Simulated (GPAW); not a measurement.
# TiAu (P-6m2) in GPAW: band structure with LDA+U

Aim: the band structure of TiAu with LDA+U.

Everything below comes from runs of GPAW 26.7.0. Logs are shortened: lines on timing, memory, paths and dates and some standing lists are left out, and cuts for length are marked. The log counts tension as positive stress, the text compression.

## (1) Starting point

The structure is hexagonal, space group P-6m2 (No. 187). The conventional cell has a = 2.986 Å, b = 2.986 Å, c = 4.554 Å, α = 90.00°, β = 90.00°, γ = 120.00°. Around Au (site symmetry -6m2) lie 6 Ti at 2.86 Å and 6 Au at 2.99 Å. Around Ti (site symmetry -6m2) lie 6 Au at 2.86 Å and 6 Ti at 2.99 Å.

Measurements of this composition are mostly on another form, of space group No. 51.

## (2) Band structure, LDA+U

Input file run.py:

```python
from ase import Atoms
from ase.dft.bandgap import bandgap
from ase.io import write
from ase.units import Bohr, GPa
from gpaw import GPAW, PW
from gpaw.elf import elf_from_dft_calculation

atoms = Atoms(['Au', 'Ti'],
              cell=[[2.9864759274, 0.0, 0.0],
                    [-1.4932379637, 2.5863640209, 0.0],
                    [0.0, 0.0, 4.554018]],
              scaled_positions=[[0.3333333333, 0.6666666667, 0.5],
                                [0.0, 0.0, 0.0]],
              pbc=True)

calc = GPAW(mode=PW(600),
            xc='LDA',
            kpts={'size': (10, 10, 6), 'gamma': True},
            occupations={'name': 'methfessel-paxton', 'width': 0.2, 'order': 1},
            setups={'Au': ':d,6.0', 'Ti': ':d,8.0'},
            nbands=24,
            convergence={'density': 1e-05, 'energy': 1e-05},
            maxiter=150,
            txt='gpaw.txt')
atoms.calc = calc
energy = atoms.get_potential_energy()
forces = atoms.get_forces()
stress = atoms.get_stress()
calc.write('gs.gpw')
write('result.traj', atoms)
print(f'Energy: {energy:.6f} eV')
print('Forces (eV/A):')
print(forces.round(4))
print('Stress (GPa):', (stress / GPa).round(3))
print('Fermi level:', round(calc.get_fermi_level(), 4), 'eV')
print(f'Gap: {bandgap(calc)[0]:.4f} eV, direct: {bandgap(calc, direct=True)[0]:.4f} eV')

# fields on the real-space grid
write('density.cube', atoms, data=calc.get_pseudo_density() * Bohr**3)
write('potential.cube', atoms, data=calc.get_electrostatic_potential())
write('elf.cube', atoms, data=elf_from_dft_calculation(calc).data)

path = atoms.cell.bandpath('GMKGALHA,LM,KH', npoints=100, eps=1e-4)
bs_calc = calc.fixed_density(kpts=path, symmetry='off', nbands=35,
                             convergence={'bands': 'CBM+6.0', 'eigenstates': 1e-6}, txt='bands.txt')
bs = bs_calc.band_structure()
bs.write('bs.json')
print(f'Gap on the path: {bandgap(bs_calc)[0]:.4f} eV')
```

Potentials or basis: the program's PAW data sets (release 1.2.1) made for this functional, pw.

On the command line:

```bash
> OMP_NUM_THREADS=1 python run.py
```

gpaw.txt:

```text
__  _  _
 | _ |_)|_||  |
 |__||  | ||/\| - 26.7.0

Input parameters:
  mode=PW(ecut=600.0),
  convergence={'density': 1e-05, 'energy': 1e-05},
  kpts=MonkhorstPack(size=(10, 10, 6), gamma=True),
  maxiter=150,
  nbands=24,
  occupations=Occupations(name='methfessel-paxton', width=0.2, order=1),
  setups={'Au': ':d,6.0', 'Ti': ':d,8.0'},
  xc=XC(name='LDA')

Diagonalizing LCAO Hamiltonian
Converting LCAO to pw mode

         Au

       Ti

Atoms  # Å, Bohr magnetons
|   | symbol |         x |        y |        z |    initial magnetic moments |
|---|--------|-----------|----------|----------|-----------------------------|
| 0 |     Au | -0.000000 | 1.724243 | 2.277009 | ( 0.0000,  0.0000,  0.0000) |
| 1 |     Ti |  0.000000 | 0.000000 | 0.000000 | ( 0.0000,  0.0000,  0.0000) |

Unit cell  # Å
| periodic |         x |        y |        z |  lengths |     angles |
|----------|-----------|----------|----------|----------|------------|
|      yes |  2.986476 | 0.000000 | 0.000000 | 2.986476 |  90.000000 |
|      yes | -1.493238 | 2.586364 | 0.000000 | 2.986476 |  90.000000 |
|      yes |  0.000000 | 0.000000 | 4.554018 | 4.554018 | 120.000000 |

Number of symmetries: 12
Symmetry operations  # r_c * U_cc + t_c -> r_c
|    | kind |            matrix            |
|----|------|------------------------------|
|  0 |  σ   |  1, 1, 0,  0,-1, 0,  0, 0, 1 |
|  1 |  C2  |  1, 1, 0,  0,-1, 0,  0, 0,-1 |
|  2 |  E   |  1, 0, 0,  0, 1, 0,  0, 0, 1 |
|  3 |  σ   |  1, 0, 0,  0, 1, 0,  0, 0,-1 |
|  4 |  C3  |  0, 1, 0, -1,-1, 0,  0, 0, 1 |
|  5 |  S3  |  0, 1, 0, -1,-1, 0,  0, 0,-1 |
|  6 |  σ   |  0,-1, 0, -1, 0, 0,  0, 0, 1 |
|  7 |  C2  |  0,-1, 0, -1, 0, 0,  0, 0,-1 |
|  8 |  σ   | -1, 0, 0,  1, 1, 0,  0, 0, 1 |
|  9 |  C2  | -1, 0, 0,  1, 1, 0,  0, 0,-1 |
| 10 |  C3  | -1,-1, 0,  1, 0, 0,  0, 0, 1 |
| 11 |  S3  | -1,-1, 0,  1, 0, 0,  0, 0,-1 |

BZ-sampling:
  Number of BZ points: 600
  Number of IBZ points: 56

  Monkhorst-Pack size: [10, 10, 6]
  Monkhorst-Pack shift: [0.05, 0.05, 0.08333333333333333]

K-points  # in reciprocal-cell coordinates
|     |                                coordinates |     weight |
|-----|--------------------------------------------|------------|
|   0 | (  0.00000000,   0.00000000,   0.00000000) | 0.00166667 |
|   1 | (  0.00000000,   0.00000000,   0.16666667) | 0.00333333 |
|   2 | (  0.00000000,   0.00000000,   0.33333333) | 0.00333333 |
|   3 | (  0.00000000,   0.00000000,   0.50000000) | 0.00166667 |
|   4 | (  0.10000000,   0.00000000,   0.00000000) | 0.01000000 |
|   5 | (  0.10000000,   0.00000000,   0.16666667) | 0.02000000 |
|   6 | (  0.10000000,   0.00000000,   0.33333333) | 0.02000000 |
|   7 | (  0.10000000,   0.00000000,   0.50000000) | 0.01000000 |
|   8 | (  0.20000000,  -0.10000000,   0.00000000) | 0.01000000 |
|   9 | (  0.20000000,  -0.10000000,   0.16666667) | 0.02000000 |
| ... |                                            |            |
|  55 | (  0.50000000,   0.50000000,   0.50000000) | 0.00500000 |

Plane wave coefficients: 1188
Cutoff: 600.0 eV

Spin-components: 1 (collinear spins)
Bands:           24
Projectors:      12
Spin-degeneracy: 2
Datatype:        complex128

Parallelization:
  kpt:    1
  domain: 1
  band:   1

Density:
  Valence electrons: 23.0
  Components: 1
  Grid points: [18 18 27]
  Charge: 0.0  # |e|

Potential:
  Grid points: [18 18 27]

species:
  Au:
    name:    Gold
    Z:       79.0
    valence: 11
    core:    68
    charge:  0.0  # [|e|]
    Hubbard: {U: 6.0,  # eV
              l: 2,
              scale: True}
    compensation charges:
      type: gauss
      rc: 0.42  # [Å]
      lmax: 2
    cutoffs:
      filter: 2.33  # [Å]
      core: 2.81  # [Å]
    projectors
    | kind |    occ | energy [eV] | rcut [Å] |
    |------|--------|-------------|----------|
    |   6s |  1.000 |      -6.048 |    1.323 |
    |   6p |  0.000 |      -0.888 |    1.323 |
    |   5d | 10.000 |      -7.129 |    1.323 |
    |    s |        |      21.163 |    1.323 |
    |    p |        |      26.323 |    1.323 |
    |    d |        |      20.082 |    1.323 |

    Using partial waves for Au as LCAO basis

  Ti:
    name:    Titanium
    Z:       22.0
    valence: 12
    core:    10
    charge:  0.0  # [|e|]
    Hubbard: {U: 8.0,  # eV
              l: 2,
              scale: True}
    compensation charges:
      type: gauss
      rc: 0.38  # [Å]
      lmax: 2
    cutoffs:
      filter: 2.23  # [Å]
      core: 1.02  # [Å]
    projectors
    | kind |    occ | energy [eV] | rcut [Å] |
    |------|--------|-------------|----------|
    |   3s |  2.000 |     -62.257 |    1.270 |
    |   4s |  2.000 |      -4.593 |    1.270 |
    |   3p |  6.000 |     -38.791 |    1.058 |
    |   4p |  0.000 |      -1.536 |    1.058 |
    |   3d |  2.000 |      -4.463 |    1.058 |
    |    d |        |      22.748 |    1.058 |

    Using partial waves for Ti as LCAO basis

Reference energy: -539487.521995  # eV

eigensolver:
  PPCG
  Converge bands: occupied
  niter=2

density mixing:
  MSR1-Mixer
  Pratt-step length: 0.05
  Maximum mixing coefficient: 0.75
  Old densities: 10
  SVD Regularization: 0.005
  Good broyden scale: 1.0
  Trust region scale: 1.0
  Backstep threshold: 4.0
  History deletion threshold: 6.0
  Fourier metric: weight=20.0, sigma=0.015

occupation numbers:
  Methfessel-Paxton:
    width: 0.2000  # eV
    order: 1

poisson solver:
  ecut: 4800.0  # eV

xc functional:
  name: None

convergence criteria:
- Maximum integral of absolute [dens]ity change: 1e-05 electrons / valence electron
- Maximum [total energy] change in last 3 cyles: 1e-05 eV / valence electron
- Maximum integral of absolute [eigenst]ate change: 4e-08 eV^2 / valence electron
maximum number of iterations: 150

SCF iterations
|iter     | |      energy | eigst |  dens |
|---------|-|-------------|-------|-------|
|iter:   1| |   -6.385096 | -0.14 |       |
|iter:   2| |   -6.150950 | -2.63 | -1.07 |
|iter:   3| |   -5.323173 | -1.41 | -1.12 |
|iter:   4| |   -5.328446 | -3.01 | -1.94 |
|iter:   5| |   -5.318128 | -3.55 | -2.07 |
|iter:   6| |   -5.324551 | -3.73 | -2.42 |
|iter:   7| |   -5.325938 | -4.51 | -2.97 |
|iter:   8| |   -5.326683 | -4.64 | -3.23 |
|iter:   9| |   -5.327786 | -4.39 | -3.18 |
|iter:  10| |   -5.330643 | -3.99 | -3.11 |
|iter:  11| |   -5.328127 | -4.11 | -3.04 |
|iter:  12| |   -5.330568 | -4.27 | -3.22 |
|iter:  13| |   -5.328224 | -4.32 | -2.87 |
|iter:  14| |   -5.339545 | -3.09 | -3.26 |
|iter:  15| |   -5.335417 | -3.90 | -2.74 |
|iter:  16| |   -5.338326 | -3.21 | -3.09 |
|iter:  17| |   -5.335343 | -3.31 | -2.86 |
|iter:  18| |   -5.339233 | -3.87 | -2.99 |
|iter:  19| |   -5.338949 | -5.64 | -4.00 |
|iter:  20| |   -5.339332 | -5.14 | -3.81 |
|iter:  21| |   -5.339226 | -6.06 | -4.36 |
|iter:  22| |   -5.339280c| -6.75 | -4.65 |
|iter:  23| |   -5.339265c| -7.89c| -5.11c|

Converged in 23 steps
Energy contributions relative to reference atoms: (reference = -539487.521995)

Energy contributions:
  Kinetic:          23.542875
  Coulomb:         -23.325939
  Zero:              0.062867
  External:          0.000000
  Xc:               -5.616054
  Entropy:          -0.004519
  Spinorbit:         0.000000
  ----------------------------
  Free energy:      -5.340771
  Extrapolated:     -5.339265

dipole moment: (-7.725288, -6.698179, -14.735584)  # |e|*Ang

Fermi level: 9.164
Eigenvalues  # (at kpt = [0.000, 0.000, 0.000])
| band index |      eig [eV] | occ [0-2] |
|------------|---------------|-----------|
|          0 |       -49.987 |     2.000 |
|        ... |               |           |
|          4 |         0.507 |     2.000 |
|          5 |         1.504 |     2.000 |
|          6 |         2.637 |     2.000 |
|          7 |         2.637 |     2.000 |
|          8 |         3.649 |     2.000 |
|          9 |         3.649 |     2.000 |
[... 8 lines left out ...]
|         18 |        26.159 |     0.000 |
|         19 |        26.159 |     0.000 |
|        ... |               |           |
|         23 |        28.570 |     0.000 |

No gap
No difference between direct/indirect transitions

Forces  # eV/Ang
|        x |        y |       z |
|----------|----------|---------|
|  0.00000 |  0.00000 | 0.00000 |  # Au   0
| -0.00000 | -0.00000 | 0.00000 |  # Ti   1

Stress tensor  # eV/Ang^3
|         x |        y |        z |
|-----------|----------|----------|
|  0.014099 | 0.000000 | 0.000000 |
| -0.000000 | 0.014099 | 0.000000 |
|  0.000000 | 0.000000 | 0.007709 |

# Writing to gs.gpw (mode='')
```

Run time: 2 min. Hardware: 1 thread of Arm Neoverse V1, shared host; peak memory 0.29 GiB.

What came out:

- Free energy: -5.3408 eV
- Pressure: -1.9 GPa
- Band gap along the path: none (metal or under the smearing width)

Stress tensor (GPa, compression positive):
```
-2.26  0.00  0.00
 0.00 -2.26  0.00
 0.00  0.00 -1.24
```

Levels at the corners of the path, in eV from the Fermi level:
```csv
point,band 9,band 10,band 11,band 12,band 13,band 14
Γ,-5.51,-5.51,-0.69,-0.29,0.61,0.61
M,-4.47,-2.52,-0.62,-0.08,0.43,2.95
K,-6.31,-0.64,-0.59,0.57,1.24,2.32
Γ,-5.51,-5.51,-0.69,-0.29,0.61,0.61
A,-5.55,-5.55,-5.33,0.79,0.83,0.83
L,-4.47,-1.78,-1.23,0.36,0.52,2.48
H,-6.23,-0.97,-0.35,-0.08,0.22,3.20
A,-5.55,-5.55,-5.33,0.79,0.83,0.83
L,-4.47,-1.78,-1.23,0.36,0.52,2.48
M,-4.47,-2.52,-0.62,-0.08,0.43,2.95
K,-6.31,-0.64,-0.59,0.57,1.24,2.32
H,-6.23,-0.97,-0.35,-0.08,0.22,3.20
```

Caveat: with these Cu and Au data sets, volumes or pressures lay over 1.5 % or 2 GPa off other programs in two to four cells of ten; this smearing can pin the Fermi level at a band edge; spin-orbit coupling is left out, which moves the levels of the heavy elements; U without spin polarisation on a metal has little footing; the U is typed as a test and isn't derived for this compound.
